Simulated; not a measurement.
**NiPt: the effect of functional**

Crystal: NiPt.

```
Pt Ni
1.0
     2.70994    0.00000    0.00000
     0.00000    2.70994    0.00000
     0.00000    0.00000    3.57832
Pt Ni
1 1
Direct
  0.00000 0.00000 0.00000
  0.50000 0.50000 0.50000
```

The cell comes from a database or a generator and needn't be the stable form of this composition.

Alike in all runs:

```yaml
Program: an electronic-structure code
Task: band structure
Potentials_or_basis: all-electron LAPW, scalar-relativistic
Cutoff: 291 eV (chosen from the basis error)
Basis_error_allowed: 0.001 eV/atom
k_mesh: 10 × 10 × 8
Occupations: fermi-dirac, width 0.05 eV
Spin: collinear spin, ferromagnetic start
Starting_moments: "[0.0, 1.0] μB"
```

One run gave: pressure -11.9 GPa; moment 1.00 μB. Which functional did it use?
A. LDA
B. PBEsol
C. r2SCAN

A.

```csv
functional,pressure (GPa),moment (μB)
PBEsol,-5.4,1.10
LDA,-11.9,1.00
r2SCAN,0.0,1.37
```

Cost: 3 timed runs behind this (inputs of 2 atoms) took 2.3 to 2.6 min of wall time each, on 2 threads of Intel Xeon Platinum 8259CL (Skylake/Cascade Lake) or Intel Xeon at 2.5 GHz (Skylake/Cascade Lake). The hosts were shared, so the times are rough. The program was a development build.
